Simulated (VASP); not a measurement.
Write the native input for VASP 6.6.1 that does the following.

| Property | Result |
| --- | --- |
| Task | relaxation of cell and atoms |
| Functional | rev-vdW-DF2 |
| Potentials or basis | VASP PAW PBE potentials, release 64 (Fe, H, O) |
| Cutoff | 600 eV |
| k mesh | 9 × 9 × 6 |
| Occupations | gaussian, width 0.03 eV |
| Spin | collinear spin, ferromagnetic start |
| Starting moments | [4.0, 0.0, 0.0, 0.0, 0.0] μB |
| Further INCAR settings | ALGO = Normal; EDIFF = 1e-07; AMIX = 0.2; BMIX = 0.0001; IBRION = 2; EDIFFG = -0.005; NSW = 90; ISIF = 3 |

The structure of FeH2O2 lies in POSCAR:

```
FeH2O2                                  
1.0
    3.1693201650     -0.0000000000      0.0000000000
   -1.5846600825      2.7447117797     -0.0000000000
    0.0000000000      0.0000000000      4.6087738380
  Fe              H               O             
     1     2     2
Direct
     0.0000000000000000    0.0000000000000000    0.0000000000000000
     0.3333333300000021    0.6666666699999979    0.5513732577479018
     0.6666666699999979    0.3333333300000021    0.4486267422520984
     0.3333333300000021    0.6666666699999979    0.7637764682777334
     0.6666666699999979    0.3333333300000021    0.2362235317222665
```

The cell comes from a database or a generator and needn't be the stable form of this composition.

One way to write it, as run:

INCAR

```
PREC = Accurate
ENCUT = 600
EDIFF = 1E-7
ISMEAR = 0
SIGMA = 0.03
LREAL = F
LASPH = T
NELM = 150
ALGO = Normal
ISIF = 3
LWAVE = F
LCHARG = F
ISPIN = 2
MAGMOM = 4 0 0 0 0
LORBIT = 11
LMAXMIX = 4
GGA = MK
LUSE_VDW = T
AGGAC = 0.0
PARAM1 = 0.1234
PARAM2 = 0.711357
ZAB_VDW = -1.8867
IBRION = 2
NSW = 90
EDIFFG = -0.005
AMIX = 0.2
BMIX = 1E-4
AMIX_MAG = 0.8
BMIX_MAG = 1E-4
KPAR = 2
```

KPOINTS

```
regular mesh
0
Gamma
  9 9 6
```

Potentials or basis: VASP PAW PBE potentials, release 64 (Fe, H, O).

Command:

```bash
$ cat potpaw_PBE.64/Fe/POTCAR potpaw_PBE.64/H/POTCAR potpaw_PBE.64/O/POTCAR > POTCAR
$ mpirun -np 2 vasp_std > vasp.out
```

Results of the run:

The pressure after relaxing is 0.0 GPa, the largest force after relaxing is 0.004 eV/Å and the band gap on the k mesh is none (metal or under the smearing width). The net moment is 4.00 μB per cell, the site moments are Fe +3.60; H +0.00; O +0.14 μB and the valence electrons inside the program's atomic spheres are Fe 6.72; H 0.73; O 5.10.

Caveat: the relaxation stopped at its first step, so nothing moved; the PAW data sets were made with another functional, which shifts forces and pressure a little; a cell with one magnetic atom can't hold antiferromagnetic order, which such compounds often take; semilocal functionals often make such compounds metallic where correlation or magnetic order opens a gap, which also shifts bond lengths.

It took 110 s on 2 MPI ranks on Intel(R) Xeon(R) Platinum 8488C (Sapphire Rapids), with other jobs on the host, peak memory 0.45 GiB a rank.
